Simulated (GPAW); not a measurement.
Write an ASE script for GPAW 26.7.0 that does the following.

| Property | Result |
| --- | --- |
| Task | relaxation of cell and atoms |
| Functional | PBE |
| Dispersion | D3(BJ) |
| Potentials or basis | GPAW PAW data sets (gpaw-data 1.2.1) |
| Cutoff | 600 eV |
| Basis | pw |
| k mesh | 7 × 7 × 4 |
| Occupations | fermi-dirac, width 0.05 eV |
| Spin | no spin polarisation |
| Maxiter | 150 |
| Optimizer | LBFGS |
| Fmax | 0.01 eV/Å |
| Max steps | 100 |
| Convergence | density=1e-05 forces=0.0001 |

The structure of CdS (Greenockite) lies in CdS.xyz:

```xyz
4
Lattice="4.1500000000 0.0000000000 0.0000000000 -2.0750000000 3.5940054257 0.0000000000 0.0000000000 0.0000000000 6.7370000000" Properties=species:S:1:pos:R:3 pbc="T T T"
Cd     2.0750000002      1.1980018084      3.3685000000
Cd    -0.0000000002      2.3960036173      0.0000000000
S      2.0750000002      1.1980018084      5.8948750000
S     -0.0000000002      2.3960036173      2.5263750000
```

One way to write it, as run:

run.py

```python
from ase.calculators.mixing import SumCalculator
from ase.filters import FrechetCellFilter
from ase.io import read, write
from ase.optimize import LBFGS
from dftd3.ase import DFTD3
from gpaw import GPAW, PW

atoms = read('CdS.xyz')

calc = GPAW(mode=PW(600),
            xc='PBE',
            kpts={'size': (7, 7, 4), 'gamma': True},
            occupations={'name': 'fermi-dirac', 'width': 0.05},
            nbands=31,
            convergence={'density': 1e-05, 'forces': 0.0001},
            maxiter=150,
            txt='gpaw.txt')
atoms.calc = SumCalculator([calc, DFTD3(method='pbe', damping='d3bj')])
opt = LBFGS(FrechetCellFilter(atoms), trajectory='relax.traj', logfile='-')
done = opt.run(fmax=0.01, steps=100)
calc.write('gs.gpw')
write('result.traj', atoms)
print('Converged:', done)
print('Cell:', atoms.cell.cellpar().round(4))
print('Volume:', round(atoms.get_volume(), 4))
print(atoms.get_scaled_positions().round(5))
```

Potentials or basis: GPAW PAW data sets (gpaw-data 1.2.1), pw.

Run with:

```console
$ OMP_NUM_THREADS=1 python run.py
```

Results of the run:

```yaml
Relaxed_volume: 24.97 Å³/atom
Relaxed_cell: a = 4.138 Å, b = 4.138 Å, c = 6.735 Å, α = 90.00°, β = 90.00°, γ = 120.00°
Space_group_after_relaxing_to_0.05_Å: P6_3mc (No. 186)
Energy_gained_by_relaxing: 0.4 meV/atom
Ionic_steps: 5
Pressure_after_relaxing: 0.0 GPa
Largest_force_after_relaxing: 0.004 eV/Å
Band_gap_on_the_k_mesh: 1.19 eV, direct
Dispersion_energy_per_atom: -0.304 eV
```

Caveat: the real-space grid changes only in steps as the cell moves.

It took 3.6 min on 1 thread of Arm Neoverse V2, on a shared host, peak memory 0.35 GiB.
